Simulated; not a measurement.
## NbB2: levels along high-symmetry lines

```xyz
3
Lattice="3.1111 0.0000 0.0000 -1.5555 2.6943 0.0000 0.0000 0.0000 3.3452" Properties=species:S:1:pos:R:3 pbc="T T T"
Nb    0.0000    0.0000    0.0000
B     0.0000    1.7962    1.6726
B     1.5555    0.8981    1.6726
```

Atom numbers follow the list: Nb1, B2, B3.

The conventional cell has a = 3.111 Å, b = 3.111 Å, c = 3.345 Å, α = 90.00°, β = 90.00°, γ = 120.00°. Nb (atom 1) is surrounded by 12 B at 2.45 Å. B (atom 2) has 3 B at 1.80 Å as nearest neighbours.

The cell is the one relaxed in the Materials Project (mp-450), not relaxed further here; entries there can be hypothetical.

Spin polarisation is left out, and whether a magnetic state lies lower isn't shown here.

These are results of DFT, PBE, all-electron LAPW, scalar-relativistic, not measurements.

Settings: a Γ-centred 12×12×10 k mesh, Fermi–Dirac smearing of 0.05 eV, basis error target 1 meV/atom, no spin polarisation.

Points in fractions of the reciprocal vectors of this cell: Γ (0, 0, 0), M (0.5, 0, 0), K (0.333, 0.333, 0), A (0, 0, 0.5), L (0.5, 0, 0.5), H (0.333, 0.333, 0.5). The path joins them by straight lines in the order Γ–M–K–Γ–A–L–H–A–L; legs that retrace an earlier one aren't tabulated. Energies are in eV from the Fermi level.

(1) Metal or insulator at this level of theory?

(2) Tabulate bands 16 to 23, counted from the lowest band of the run, along the path.

Answers

(1) No gap opens: metallic or semimetallic.

(2) 
| k (1/Å) | point | band 16 | band 17 | band 18 | band 19 | band 20 | band 21 | band 22 | band 23 |
| --- | --- | --- | --- | --- | --- | --- | --- | --- | --- |
| 0.00 | Γ | -14.22 | -4.23 | -4.23 | -4.22 | -3.21 | 1.20 | 1.20 | 3.00 |
| 0.17 |  | -14.11 | -4.50 | -4.20 | -4.14 | -3.38 | 1.15 | 1.45 | 2.37 |
| 0.33 |  | -13.81 | -5.20 | -4.14 | -3.94 | -3.77 | 1.01 | 1.48 | 1.96 |
| 0.50 |  | -13.33 | -6.11 | -4.23 | -4.09 | -3.77 | 0.82 | 0.92 | 1.71 |
| 0.67 |  | -12.70 | -7.09 | -4.63 | -4.09 | -3.81 | 0.62 | 0.98 | 1.77 |
| 0.83 |  | -11.94 | -8.10 | -4.93 | -4.14 | -4.05 | 0.45 | 1.64 | 2.06 |
| 1.00 |  | -11.11 | -9.09 | -5.12 | -4.29 | -4.19 | 0.33 | 1.79 | 2.38 |
| 1.17 | M | -10.44 | -9.81 | -5.18 | -4.38 | -4.21 | 0.29 | 1.67 | 2.52 |
| 1.26 |  | -10.40 | -9.79 | -5.15 | -4.90 | -3.70 | -0.13 | 2.15 | 2.37 |
| 1.36 |  | -10.29 | -9.75 | -5.52 | -5.06 | -3.12 | -0.85 | 2.00 | 2.86 |
| 1.45 |  | -10.10 | -9.68 | -6.16 | -4.91 | -2.51 | -1.56 | 1.54 | 2.59 |
| 1.55 |  | -9.85 | -9.59 | -6.81 | -4.71 | -2.22 | -1.87 | 1.09 | 2.22 |
| 1.65 |  | -9.55 | -9.46 | -7.45 | -4.44 | -2.81 | -1.19 | 0.67 | 1.80 |
| 1.74 |  | -9.30 | -9.23 | -8.06 | -4.13 | -3.32 | -0.50 | 0.31 | 1.36 |
| 1.84 | K | -9.12 | -9.12 | -8.41 | -3.76 | -3.76 | 0.01 | 0.01 | 1.09 |
| 2.03 |  | -10.12 | -8.64 | -7.69 | -4.38 | -2.88 | -0.55 | -0.34 | 2.12 |
| 2.22 |  | -11.24 | -8.02 | -6.68 | -4.67 | -1.85 | -1.54 | -0.37 | 3.03 |
| 2.42 |  | -12.22 | -7.26 | -5.65 | -4.65 | -2.44 | -0.77 | -0.09 | 2.71 |
| 2.61 |  | -13.05 | -6.36 | -4.78 | -4.37 | -3.19 | 0.19 | 0.48 | 1.95 |
| 2.80 |  | -13.68 | -5.41 | -4.31 | -3.91 | -3.75 | 0.83 | 1.29 | 1.79 |
| 2.99 |  | -14.08 | -4.58 | -4.22 | -4.10 | -3.43 | 1.13 | 1.54 | 2.27 |
| 3.19 | Γ | -14.22 | -4.23 | -4.23 | -4.22 | -3.21 | 1.20 | 1.20 | 3.00 |
| 3.32 |  | -14.14 | -4.62 | -4.18 | -4.18 | -2.85 | 0.89 | 0.89 | 2.82 |
| 3.45 |  | -13.91 | -5.35 | -4.01 | -4.01 | -2.23 | 0.25 | 0.25 | 2.34 |
| 3.59 |  | -13.54 | -6.16 | -3.73 | -3.73 | -1.56 | -0.40 | -0.40 | 1.66 |
| 3.72 |  | -13.08 | -6.97 | -3.35 | -3.35 | -0.95 | -0.95 | -0.86 | 0.87 |
| 3.86 |  | -12.59 | -7.72 | -2.87 | -2.87 | -1.36 | -1.36 | -0.19 | 0.06 |
| 3.99 |  | -12.17 | -8.29 | -2.33 | -2.33 | -1.61 | -1.61 | -0.70 | -0.70 |
| 4.12 | A | -11.99 | -8.52 | -1.94 | -1.94 | -1.70 | -1.70 | -1.16 | -1.16 |
| 4.29 |  | -11.97 | -8.37 | -3.05 | -2.93 | -1.48 | -1.02 | -0.71 | -0.60 |
| 4.46 |  | -11.91 | -7.95 | -4.29 | -3.89 | -2.18 | -0.63 | 0.24 | 0.69 |
| 4.62 |  | -11.81 | -7.31 | -5.47 | -4.69 | -2.92 | 0.01 | 1.03 | 1.04 |
| 4.79 |  | -11.67 | -6.59 | -6.52 | -5.33 | -3.47 | 0.83 | 1.36 | 1.75 |
| 4.96 |  | -11.49 | -7.38 | -6.01 | -5.79 | -3.69 | 1.69 | 1.73 | 2.44 |
| 5.12 |  | -11.33 | -7.96 | -6.06 | -5.77 | -3.55 | 1.93 | 2.53 | 3.10 |
| 5.29 | L | -11.26 | -8.18 | -6.15 | -5.73 | -3.43 | 2.02 | 2.86 | 3.48 |
| 5.39 |  | -11.24 | -8.24 | -6.15 | -5.67 | -3.46 | 2.02 | 2.92 | 3.52 |
| 5.48 |  | -11.17 | -8.43 | -6.14 | -5.53 | -3.55 | 2.04 | 3.07 | 3.63 |
| 5.58 |  | -11.05 | -8.70 | -6.14 | -5.30 | -3.68 | 2.06 | 3.32 | 3.76 |
| 5.68 |  | -10.88 | -9.03 | -6.15 | -5.01 | -3.84 | 2.08 | 3.64 | 3.91 |
| 5.77 |  | -10.66 | -9.38 | -6.16 | -4.71 | -4.01 | 2.10 | 4.03 | 4.07 |
| 5.87 |  | -10.40 | -9.74 | -6.17 | -4.45 | -4.16 | 2.11 | 4.24 | 4.45 |
| 5.96 | H | -10.08 | -10.08 | -6.17 | -4.28 | -4.28 | 2.12 | 4.43 | 4.43 |
| 6.16 |  | -10.70 | -9.32 | -6.14 | -4.40 | -4.38 | 2.05 | 3.93 | 3.94 |
| 6.35 |  | -11.17 | -8.38 | -5.97 | -5.03 | -4.28 | 1.77 | 2.89 | 3.23 |
| 6.54 |  | -11.51 | -7.27 | -5.96 | -5.62 | -3.90 | 1.21 | 1.89 | 2.42 |
| 6.73 |  | -11.74 | -6.93 | -6.02 | -5.02 | -3.26 | 0.35 | 1.24 | 1.55 |
| 6.93 |  | -11.89 | -7.76 | -4.65 | -4.18 | -2.42 | -0.45 | 0.58 | 0.84 |
| 7.12 |  | -11.97 | -8.32 | -3.23 | -3.10 | -1.57 | -0.98 | -0.53 | -0.42 |
| 7.31 | A | -11.99 | -8.52 | -1.94 | -1.94 | -1.70 | -1.70 | -1.16 | -1.16 |

Cost: the run behind this (3 atoms in its input) needed 32 s of wall time on one thread (processor not recorded). Launch command: `dft run input.yaml --threads 1 --pin off --max-ram 4096MiB --backend cpu --events-out ev --progress --plain --runs-dir out`. The program was a development build.
